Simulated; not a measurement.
Runs of the program on YbNi2. It takes space group Fd-3m (No. 227, cubic). Conventional cell: a = 7.099 Å, b = 7.099 Å, c = 7.099 Å, α = 90.00°, β = 90.00°, γ = 90.00°. Yb (site symmetry -43m) is surrounded by 12 Ni at 2.94 Å and 4 Yb at 3.07 Å. Ni (site symmetry -3m) is surrounded by 6 Ni at 2.51 Å.

```tsv
task	level	spin	cell	k mesh	cutoff (eV)	points for each segment of the path	gap on the mesh (eV)	pressure (GPa)	moment (μB)	relaxed volume (Å³/atom)
relaxation of cell and atoms	RPBE+D4	collinear, ferromagnetic start	relaxed	7 × 7 × 7	420	-	-	0.0	0.16	14.78
band structure	RPBE	collinear, ferromagnetic start	as given	7 × 7 × 7	420	14	none	(b)	(d)	-
band structure	BLYP	collinear, ferromagnetic start	as given	7 × 7 × 7	420	14	none	(a)	0.00	-
relaxation of cell and atoms	PBEsol	collinear, ferromagnetic start	relaxed	7 × 7 × 7	420	-	-	0.0	0.00	14.30
band structure	PBEsol	collinear, ferromagnetic start	as given	7 × 7 × 7	420	14	none	(c)	0.00	-
band structure	LDA	non-collinear, ferromagnetic start, SOC	as given	5 × 5 × 5	420	14	none	-10.3	0.00	-
band structure	r2SCAN	non-collinear, ferromagnetic start, SOC	as given	5 × 5 × 5	500	14	none	-2.7	1.38	-
relaxation of cell and atoms	RPBE+D3(BJ)	collinear, ferromagnetic start	relaxed	7 × 7 × 7	420	-	none	0.0	0.00	12.24
```

Alike in all rows: potentials or basis built-in PAW; smearing fermi-dirac 0.05 eV.

**Question.** Fill in the values left out.

**Answer.** (a) 7.7; (b) 6.1; (c) -4.7; (d) 0.25.

Caveats: without U or exact exchange the f levels are misplaced, which can close gaps and shift moments and volumes; the PAW data sets come from PBE, with cores solved anew for the run's functional, which leaves a small shift of forces and pressure; the starting moments weren't kept (some runs); spin-orbit coupling is left out, which moves the levels of the heavy elements (some runs); the plane-wave basis is chosen anew once the cell has moved, so the energies of steps on either side of that aren't comparable (some runs); the thresholds are loose for stress (some runs); the magnetic or orbital state may not be the lowest (some runs).

A k mesh can miss the band edges, and rows without SOC leave out spin-orbit coupling on Yb.

A gap of «none» marks a metal or a gap under the smearing width.

Timing: 8 timed runs behind this (inputs of 6 atoms) took 2 to 21 min of wall time each (median 3.1 min), on 2 threads of Intel Xeon at 2.5 GHz (Skylake/Cascade Lake). For example: BLYP band structure, 2 min; PBEsol band structure, 2.3 min; PBEsol cell relaxation, 2.8 min; RPBE+D4 cell relaxation, 3.3 min; LDA band structure with spin-orbit coupling, 12 min; r2SCAN band structure with spin-orbit coupling, 21 min. Launch command: `dft run input.yaml --threads 2 --pin off --max-ram 5632MiB --backend cpu --events-out ev --progress --plain --runs-dir out`. This isn't a like-for-like benchmark. The hosts were shared with other jobs. The program was a development build.
